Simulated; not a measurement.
TiOs under changes of volume

One of the cells (14.609 Å³/atom); the others are scaled copies at fixed shape and fractional positions:

```
CELL_PARAMETERS angstrom
3.08000 0.00000 0.00000
0.00000 3.08000 0.00000
0.00000 0.00000 3.08000
ATOMIC_POSITIONS crystal
Os 0.00000 0.00000 0.00000
Ti 0.50000 0.50000 0.50000
```

- Program: an electronic-structure code
- Functional: PBEsol
- Potentials or basis: all-electron LAPW, scalar-relativistic
- Cutoff: 296 eV (chosen from the basis error)
- Basis error allowed: 0.0005 eV/atom
- k mesh: 9 × 9 × 9
- Occupations: fermi-dirac, width 0.05 eV
- Spin: no spin polarisation

```tsv
volume (Å³/atom)	energy over the lowest point (meV/atom)	pressure (GPa)
13.733	23.70	12.9
14.025	?	?
14.317	0.00	0.7
14.609	3.60	-4.5
14.901	16.05	-9.1
15.193	36.46	-13.3
15.486	64.05	-17.0
```

What does the run at 14.025 Å³/atom give?

Energy over the lowest point 6.28 meV/atom; pressure 6.5 GPa.

Worked out: A Birch-Murnaghan fit of order 3 (a polynomial in V^(-2/3)) to the other rows has its minimum at 14.35 Å³/atom with B0 = V·E''(V) = 263 GPa and B' = 4.5. It gives 6.31 meV/atom at 14.025 Å³/atom, against the run's 6.28, and -dE/dV = 6.4 GPa, against 6.5.

Energies are extrapolated to zero smearing.

The runs don't all hold the same shells in valence.

Time and hardware: 7 timed runs behind this (PBEsol single point; inputs of 2 atoms) took 11 to 16 s of wall time each (median 12 s), on one thread of AMD EPYC 7R13 (Zen 3). Launch command: `dft run input.yaml --threads 1 --pin off --max-ram 3072MiB --backend cpu --events-out ev --progress --plain --runs-dir out`. The hosts were shared, and the program was a development build.
